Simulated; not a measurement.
TePtSe: what symmetry allows forces and stress to be

```xyz
3
Lattice="3.7176 0.0000 0.0000 -1.8588 3.2195 0.0000 0.0000 0.0000 5.5634" Properties=species:S:1:pos:R:3 pbc="T T T"
Te    0.0000    0.0000    1.4512
Pt    0.0000    2.1464    5.3115
Se    1.8588    1.0732    4.3641
```

These are results of DFT PBEsol, scalar-relativistic, plane waves, PAW, not measurements.

Settings: cutoff 420 eV, Γ-centred mesh 12×12×8 on the computed 3-atom cell, Gaussian smearing of 0.10 eV; no spin polarisation.

This distorted cell has space group P3m1, with 6 operations.

Question: Without a calculation: in which directions can each atom feel a force?

Answer: A force must be left unchanged by every operation that keeps its atom in place, so it lies in the space that those operations leave fixed. Atoms that the group maps onto each other feel forces of one size.
| atom | site symmetry | operations at the site | equivalent to atom | allowed force (Cartesian) |
| --- | --- | --- | --- | --- |
| Te1 | 3m. | 6 | 1 | along (0.00, 0.00, 1.00) |
| Pt2 | 3m. | 6 | 2 | along (0.00, 0.00, 1.00) |
| Se3 | 3m. | 6 | 3 | along (0.00, 0.00, 1.00) |

That leaves 3 independent force components of 9, tied by 1 condition that the forces sum to zero, so 2 remain. A relaxation in this cell that keeps the symmetry moves the atoms in these directions alone.

Question: And the stress tensor?

Answer: It must be invariant under the point group, which leaves 2 independent components: yz, xz, xy vanish; xx = yy.

Question: Do the computed values obey this?

Answer: Yes. Forces (eV/Å):
```
Te1  0.000  0.000 -0.459
Pt2  0.000  0.000  3.964
Se3  0.000  0.000 -3.505
```

Stress (GPa, compression positive, xx yy zz yz xz xy): 15.89 15.89 3.99 0.00 0.00 0.00. The program imposes the same operations on density, forces and stress, so this confirms the analysis and is no independent test of the calculation.

Spin–orbit coupling is left out, which can shift energies with elements as heavy as these. The cell holds layers, and where no dispersion correction was added their binding is poorly described.

Timing: the PBEsol single point behind this (3 atoms in its input) took 8.1 s (wall time) on one thread (processor not recorded). Launch command: `dft run input.yaml --threads 1 --pin off --max-ram 1331MiB --backend cpu --events-out ev --progress --plain --runs-dir out`. The program was a development build.
